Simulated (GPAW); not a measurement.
# NbMoW (Fmm2) in GPAW: reference runs

How does NbMoW come out in PBEsol? The cell is run as given.

Program: GPAW 26.7.0. These are calculated values, not measurements. Logs are shortened: lines on timing, memory, paths and dates and some standing lists are left out, and cuts for length are marked. The log counts tension as positive stress, the text compression.

## (1) The structure

Symmetry: Fmm2, No. 42, orthorhombic system. The conventional cell has a = 3.209 Å, b = 4.546 Å, c = 13.616 Å, α = 90.00°, β = 90.00°, γ = 90.00°. W (site symmetry mm2) is surrounded by 2 Mo at 2.70 Å and 4 W at 2.78 Å and 2 Nb at 2.82 Å. Mo (site symmetry mm2) is surrounded by 2 W at 2.70 Å and 4 Mo at 2.78 Å and 2 Nb at 2.81 Å. Around Nb (site symmetry mm2) lie 4 Nb at 2.78 Å and 2 Mo at 2.81 Å and 2 W at 2.82 Å.

The cell comes from a database or a generator and needn't be the stable form of this composition.

## (2) Single point, PBEsol

File run.py:

```python
from ase import Atoms
from ase.dft.bandgap import bandgap
from ase.io import write
from ase.units import Bohr, GPa
from gpaw import GPAW, PW, setup_paths
from gpaw.elf import elf_from_dft_calculation

setup_paths.insert(0, '.')

atoms = Atoms(['W', 'Mo', 'Nb'],
              cell=[[0.0, 2.27316204, 6.80817098],
                    [1.60428321, 0.0, 6.80817098],
                    [1.60428321, 2.27316204, 0.0]],
              scaled_positions=[[0.66307042, 0.66307042, 0.33692958],
                                [0.00325105, 0.00325105, 0.99674895],
                                [0.33367754, 0.33367754, 0.66632246]],
              pbc=True)

calc = GPAW(mode=PW(600),
            xc='PBEsol',
            kpts={'size': (10, 10, 10), 'gamma': True},
            occupations={'name': 'fermi-dirac', 'width': 0.05},
            nbands=38,
            convergence={'density': 1e-05, 'energy': 1e-05},
            maxiter=150,
            txt='gpaw.txt')
atoms.calc = calc
energy = atoms.get_potential_energy()
forces = atoms.get_forces()
stress = atoms.get_stress()
calc.write('gs.gpw')
write('result.traj', atoms)
print(f'Energy: {energy:.6f} eV')
print('Forces (eV/A):')
print(forces.round(4))
print('Stress (GPa):', (stress / GPa).round(3))
print('Fermi level:', round(calc.get_fermi_level(), 4), 'eV')
print(f'Gap: {bandgap(calc)[0]:.4f} eV, direct: {bandgap(calc, direct=True)[0]:.4f} eV')

# fields on the real-space grid
write('density.cube', atoms, data=calc.get_pseudo_density() * Bohr**3)
write('potential.cube', atoms, data=calc.get_electrostatic_potential())
write('elf.cube', atoms, data=elf_from_dft_calculation(calc).data)
```

Potentials or basis: PAW data sets generated in the run's folder for this functional, pw.

Run with:

```
> gpaw-setup -f PBEsol Mo Nb W
> OMP_NUM_THREADS=1 python run.py
```

gpaw.txt:

```text
__  _  _
 | _ |_)|_||  |
 |__||  | ||/\| - 26.7.0

Input parameters:
  mode=PW(ecut=600.0),
  convergence={'density': 1e-05, 'energy': 1e-05},
  kpts=MonkhorstPack(size=(10, 10, 10), gamma=True),
  maxiter=150,
  nbands=38,
  occupations=Occupations(name='fermi-dirac', width=0.05),
  xc=XC(name='PBEsol')

Diagonalizing LCAO Hamiltonian
Converting LCAO to pw mode

       W

       Nb

       Mo

Atoms  # Å, Bohr magnetons
|   | symbol |        x |        y |        z |    initial magnetic moments |
|---|--------|----------|----------|----------|-----------------------------|
| 0 |      W | 1.604283 | 2.273162 | 9.028594 | ( 0.0000,  0.0000,  0.0000) |
| 1 |     Mo | 1.604283 | 2.273162 | 0.044267 | ( 0.0000,  0.0000,  0.0000) |
| 2 |     Nb | 1.604283 | 2.273162 | 4.543467 | ( 0.0000,  0.0000,  0.0000) |

Unit cell  # Å
| periodic |        x |        y |        z |  lengths |    angles |
|----------|----------|----------|----------|----------|-----------|
|      yes | 0.000000 | 2.273162 | 6.808171 | 7.177636 | 82.400315 |
|      yes | 1.604283 | 0.000000 | 6.808171 | 6.994635 | 75.004069 |
|      yes | 1.604283 | 2.273162 | 0.000000 | 2.782264 | 22.595616 |

Number of symmetries: 4
Symmetry operations  # r_c * U_cc + t_c -> r_c
|   | kind |            matrix            |
|---|------|------------------------------|
| 0 |  σ   |  1, 0, 0,  1, 0,-1,  1,-1, 0 |
| 1 |  E   |  1, 0, 0,  0, 1, 0,  0, 0, 1 |
| 2 |  C2  |  0, 1,-1,  1, 0,-1,  0, 0,-1 |
| 3 |  σ   |  0, 1,-1,  0, 1, 0, -1, 1, 0 |

BZ-sampling:
  Number of BZ points: 1000
  Number of IBZ points: 171

  Monkhorst-Pack size: [10, 10, 10]
  Monkhorst-Pack shift: [0.05, 0.05, 0.05]

K-points  # in reciprocal-cell coordinates
|     |                                coordinates |     weight |
|-----|--------------------------------------------|------------|
|   0 | (  0.00000000,   0.00000000,   0.00000000) | 0.00100000 |
|   1 | (  0.00000000,   0.10000000,   0.10000000) | 0.00200000 |
|   2 | (  0.00000000,   0.20000000,   0.20000000) | 0.00200000 |
|   3 | (  0.00000000,   0.30000000,   0.30000000) | 0.00200000 |
|   4 | (  0.00000000,   0.40000000,   0.40000000) | 0.00200000 |
|   5 | (  0.00000000,   0.50000000,   0.50000000) | 0.00100000 |
|   6 | (  0.10000000,  -0.40000000,   0.50000000) | 0.00200000 |
|   7 | (  0.10000000,   0.00000000,   0.10000000) | 0.00200000 |
|   8 | (  0.10000000,   0.10000000,   0.00000000) | 0.00200000 |
|   9 | (  0.10000000,   0.10000000,   0.10000000) | 0.00800000 |
| ... |                                            |            |
| 170 | (  0.50000000,   0.50000000,   0.50000000) | 0.00400000 |

Plane wave coefficients: 1684
Cutoff: 600.0 eV

Spin-components: 1 (collinear spins)
Bands:           38
Projectors:      18
Spin-degeneracy: 2
Datatype:        complex128

Parallelization:
  kpt:    1
  domain: 1
  band:   1

Density:
  Valence electrons: 41.0
  Components: 1
  Grid points: [42 42 42]
  Charge: 0.0  # |e|

Potential:
  Grid points: [42 42 42]

species:
  W:
    name:    Tungsten
    Z:       74.0
    valence: 14
    core:    60
    charge:  0.0  # [|e|]
    compensation charges:
      type: gauss
      rc: 0.40  # [Å]
      lmax: 2
    cutoffs:
      filter: 2.36  # [Å]
      core: 3.02  # [Å]
    projectors
    | kind |    occ | energy [eV] | rcut [Å] |
    |------|--------|-------------|----------|
    |   5s |  2.000 |     -78.864 |    1.344 |
    |   6s |  2.000 |      -5.730 |    1.344 |
    |   5p |  6.000 |     -43.252 |    1.355 |
    |   6p |  0.000 |      -1.338 |    1.355 |
    |   5d |  4.000 |      -4.526 |    1.228 |
    |    d |        |      22.686 |    1.228 |

    Using partial waves for W as LCAO basis

  Mo:
    name:    Molybdenum
    Z:       42.0
    valence: 14
    core:    28
    charge:  0.0  # [|e|]
    compensation charges:
      type: gauss
      rc: 0.38  # [Å]
      lmax: 2
    cutoffs:
      filter: 2.16  # [Å]
      core: 1.42  # [Å]
    projectors
    | kind |    occ | energy [eV] | rcut [Å] |
    |------|--------|-------------|----------|
    |   4s |  2.000 |     -64.262 |    1.238 |
    |   5s |  1.000 |      -4.116 |    1.238 |
    |   4p |  6.000 |     -38.461 |    1.296 |
    |   5p |  0.000 |      -1.012 |    1.296 |
    |   4d |  5.000 |      -3.770 |    1.296 |
    |    d |        |      23.442 |    1.296 |

    Using partial waves for Mo as LCAO basis

  Nb:
    name:    Niobium
    Z:       41.0
    valence: 13
    core:    28
    charge:  0.0  # [|e|]
    compensation charges:
      type: gauss
      rc: 0.40  # [Å]
      lmax: 2
    cutoffs:
      filter: 2.35  # [Å]
      core: 1.51  # [Å]
    projectors
    | kind |    occ | energy [eV] | rcut [Å] |
    |------|--------|-------------|----------|
    |   4s |  2.000 |     -58.318 |    1.323 |
    |   5s |  1.000 |      -4.011 |    1.323 |
    |   4p |  6.000 |     -34.497 |    1.323 |
    |   5p |  0.000 |      -1.086 |    1.323 |
    |   4d |  4.000 |      -3.056 |    1.244 |
    |    d |        |      24.155 |    1.244 |

    Using partial waves for Nb as LCAO basis

Reference energy: -652566.094406  # eV

eigensolver:
  PPCG
  Converge bands: occupied
  niter=2

density mixing:
  MSR1-Mixer
  Pratt-step length: 0.05
  Maximum mixing coefficient: 0.75
  Old densities: 10
  SVD Regularization: 0.005
  Good broyden scale: 1.0
  Trust region scale: 1.0
  Backstep threshold: 4.0
  History deletion threshold: 6.0
  Fourier metric: weight=20.0, sigma=0.015

occupation numbers:
  Fermi-Dirac:
    width: 0.0500  # eV

poisson solver:
  ecut: 4800.0  # eV

xc functional:
  name: PBEsol with 2 nearest neighbor stencil

convergence criteria:
- Maximum integral of absolute [dens]ity change: 1e-05 electrons / valence electron
- Maximum [total energy] change in last 3 cyles: 1e-05 eV / valence electron
- Maximum integral of absolute [eigenst]ate change: 4e-08 eV^2 / valence electron
maximum number of iterations: 150

SCF iterations
|iter     | |      energy | eigst |  dens |
|---------|-|-------------|-------|-------|
|iter:   1| |  -37.957101 | +0.23 |       |
|iter:   2| |  -37.363294 | -2.02 | -1.06 |
|iter:   3| |  -36.511326 | -1.50 | -1.10 |
|iter:   4| |  -35.875771 | -1.65 | -1.29 |
|iter:   5| |  -36.124922 | -2.35 | -1.74 |
|iter:   6| |  -35.777865 | -2.79 | -1.52 |
|iter:   7| |  -35.778778 | -3.83 | -2.16 |
|iter:   8| |  -35.778646 | -4.93 | -2.90 |
|iter:   9| |  -35.778649c| -6.53 | -3.61 |
|iter:  10| |  -35.778650c| -7.43c| -4.04 |
|iter:  11| |  -35.778650c| -8.47c| -4.55 |
|iter:  12| |  -35.778650c| -8.92c| -5.33c|

Converged in 12 steps
Energy contributions relative to reference atoms: (reference = -652566.094406)

Energy contributions:
  Kinetic:         -16.699712
  Coulomb:           3.964364
  Zero:             -0.350572
  External:          0.000000
  Xc:              -22.686484
  Entropy:          -0.012493
  Spinorbit:         0.000000
  ----------------------------
  Free energy:     -35.784896
  Extrapolated:    -35.778650

dipole moment: (0.000004, 0.000005, -49.997453)  # |e|*Ang

Fermi level: 12.661
Eigenvalues  # (at kpt = [0.000, 0.000, 0.000])
| band index |      eig [eV] | occ [0-2] |
|------------|---------------|-----------|
|          0 |       -60.818 |     2.000 |
|        ... |               |           |
|         14 |         8.528 |     2.000 |
|         15 |        10.111 |     2.000 |
|         16 |        10.826 |     2.000 |
|         17 |        12.031 |     2.000 |
|         18 |        12.072 |     2.000 |
|         19 |        12.130 |     2.000 |
[... 8 lines left out ...]
|         28 |        16.393 |     0.000 |
|         29 |        16.677 |     0.000 |
|        ... |               |           |
|         37 |        33.842 |     0.000 |

No gap
No difference between direct/indirect transitions

Forces  # eV/Ang
|       x |        y |        z |
|---------|----------|----------|
| 0.00000 |  0.00000 |  0.19794 |  # W    0
| 0.00000 |  0.00000 | -0.17034 |  # Mo   1
| 0.00000 | -0.00000 | -0.02763 |  # Nb   2

Stress tensor  # eV/Ang^3
|         x |         y |         z |
|-----------|-----------|-----------|
|  0.048188 |  0.000000 | -0.000000 |
|  0.000000 |  0.046766 | -0.000000 |
| -0.000000 | -0.000000 |  0.047725 |

# Writing to gs.gpw (mode='')
```

Run time: 17 min. Hardware: 1 thread of Arm Neoverse V2, shared host; peak memory 0.58 GiB.

Results:

```
Free energy            : -35.7849 eV
Pressure               : -7.6 GPa
Largest force          : 0.198 eV/Å
Band gap on the k mesh : none (metal or under the smearing width)
```

Forces in eV/Å, atoms in the order of the input:
```
W    0.000  0.000  0.198
Mo   0.000  0.000 -0.170
Nb   0.000  0.000 -0.028
```

Levels at points of the mesh, in eV from the Fermi level:
| k point | band 18 | band 19 | band 20 | band 21 | band 22 | band 23 | band 24 | band 25 |
| --- | --- | --- | --- | --- | --- | --- | --- | --- |
| (0.00, 0.00, 0.00) | -0.63 | -0.59 | -0.53 | -0.35 | -0.09 | 1.84 | 1.99 | 2.40 |
| (0.00, 0.50, 0.50) | -1.33 | -1.11 | -0.89 | 0.87 | 1.28 | 4.27 | 5.11 | 5.16 |
| (0.50, 0.00, 0.50) | -2.67 | 1.69 | 1.76 | 1.85 | 2.12 | 2.36 | 2.88 | 3.32 |
| (0.50, 0.50, 0.00) | -0.86 | -0.73 | -0.60 | 0.03 | 1.23 | 1.43 | 1.79 | 1.96 |
| (0.50, 0.50, 0.50) | -2.03 | -0.61 | -0.36 | 1.71 | 1.82 | 2.27 | 2.67 | 3.21 |

Caveat: the program warned that so skewed a cell can give wrong results.
